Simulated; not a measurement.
## GaN: random displacements

These are results of DFT PBE, scalar-relativistic, plane waves, PAW, not measurements. Settings: plane waves to 420 eV, k-mesh 6×6×6 (Γ-centred), Gaussian smearing 0.05 eV. No spin polarisation. Energies are free energies at this smearing, counted from the undisturbed cell; pressure is positive in compression.

Reference structure (as given, not relaxed at this level; this zinc-blende form isn't the usual structure):

```
Ga N
1.0
     4.50700    0.00000    0.00000
     0.00000   -4.50700    0.00000
     0.00000    0.00000   -4.50700
Ga N
4 4
Direct
  0.00000 0.50000 0.50000
  0.50000 0.00000 0.50000
  0.50000 0.50000 0.00000
  0.00000 0.00000 0.00000
  0.75000 0.75000 0.75000
  0.25000 0.25000 0.75000
  0.25000 0.75000 0.25000
  0.75000 0.25000 0.25000
```

The atoms are displaced (Å, in the unstrained cell):

```tsv
atom	ux	uy	uz
Ga1	0.189	-0.026	-0.151
Ga2	-0.027	-0.038	0.233
Ga3	0.260	-0.030	0.327
Ga4	-0.052	0.586	-0.070
N5	-0.005	-0.005	-0.200
N6	-0.169	0.122	-0.395
N7	-0.198	-0.195	-0.109
N8	0.002	-0.414	0.366
```

Strain (Voigt, engineering shear): (0.0143, 0.0022, 0.0044, 0.0061, 0.0200, -0.0071).

**Question.** What are the energy change, the stress and the forces?

**Answer.** ΔE = 1465.9 meV/atom; stress (xx, yy, zz, yz, xz, xy; compression positive) (49.78, 28.84, 45.01, -12.97, -28.86, -8.80) GPa; gap on the mesh 0.54 eV.
```csv
atom,Fx (eV/Å),Fy,Fz
Ga1,-1.20,2.16,1.22
Ga2,1.29,-2.66,-1.44
Ga3,-14.90,6.68,0.86
Ga4,1.15,-9.19,1.20
N5,-0.55,-6.47,14.47
N6,1.71,-1.78,3.60
N7,6.78,3.62,-8.12
N8,5.72,7.64,-11.79
```

Cost: 1 run of about 1.1 core-minutes, on Arm Neoverse V1 (shared hosts).